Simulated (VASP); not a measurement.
## PtSeS: single point with LDA+U

Crystal: PtSeS.

```
Pt S Se
1.0
     3.68248    0.00000    0.00000
    -1.84124    3.18912    0.00000
     0.00000    0.00000    5.42638
Pt S Se
1 1 1
Direct
  0.33333 0.66667 0.00807
  0.66667 0.33333 0.23026
  0.00000 0.00000 0.76167
```

The cell comes from a database or a generator and needn't be the stable form of this composition.

```
Program             : VASP 6.6.1
Task                : single point
Functional          : LDA
Potentials or basis : VASP PAW LDA potentials, release 64 (Pt, S, Se)
Cutoff              : 520 eV
k mesh              : 6 × 6 × 4
Occupations         : gaussian, width 0.05 eV
Spin                : collinear spin, zero start
Starting moments    : [0.0, -0.0, -0.0] μB
Hubbard terms       : Pt d U = 6.0 eV
```

The pressure is -10.5 GPa and the largest force is 0.911 eV/Å. The band gap on the k mesh is 0.16 eV, indirect (least direct gap 1.17 eV), the net moment is 0.00 μB per cell and the valence electrons inside the program's atomic spheres are Pt 9.74; S 3.58; Se 3.74.

Forces in eV/Å, atoms in the order of the input:
```
Pt   0.000  0.000 -0.080
S    0.000  0.000 -0.831
Se   0.000  0.000  0.911
```

Stress tensor (GPa, compression positive):
```
-11.59   0.00   0.00
  0.00 -11.59   0.00
  0.00   0.00  -8.32
```

Levels at points of the mesh, in eV from the valence-band top:
Spin up:
| k point | band 9 | band 10 | band 11 | band 12 | band 13 | band 14 |
| --- | --- | --- | --- | --- | --- | --- |
| (0.00, 0.00, 0.00) | -0.80 | -0.80 | 0.00 | 1.76 | 1.76 | 4.30 |
| (0.50, 0.00, 0.00) | -3.18 | -2.83 | -2.76 | 1.00 | 2.08 | 4.73 |
| (0.00, 0.00, 0.50) | -1.90 | -1.00 | -1.00 | 2.16 | 2.16 | 5.28 |
| (0.50, 0.00, 0.50) | -3.65 | -2.42 | -1.36 | 1.39 | 1.56 | 4.49 |
Spin down:
```
           k point  band 8  band 9  band 10  band 11  band 12  band 13  band 14  band 15
(0.00, 0.00, 0.00)   -3.05   -0.80    -0.80     0.00     1.76     1.76     4.30     4.68
(0.50, 0.00, 0.00)   -3.95   -3.18    -2.83    -2.76     1.00     2.08     4.73     6.12
(0.00, 0.00, 0.50)   -2.46   -1.90    -1.00    -1.00     2.16     2.16     5.28     6.10
(0.50, 0.00, 0.50)   -4.29   -3.65    -2.42    -1.36     1.39     1.56     4.49     5.24
```

Eigenvalues of the final occupation matrices:
| site | spin | trace | eigenvalues |
| --- | --- | --- | --- |
| site 1 d | 1 | 4.26 | 0.71 0.71 0.95 0.95 0.95 |
| site 1 d | 2 | 4.26 | 0.71 0.71 0.95 0.95 0.95 |

It took 33 s on 1 thread of Intel(R) Xeon(R) 6975P-C (Granite Rapids), with other jobs on the host, peak memory 0.2 GiB.

Caveat: spin-orbit coupling is left out, which moves the levels of the heavy elements. A k mesh can miss the band edges.
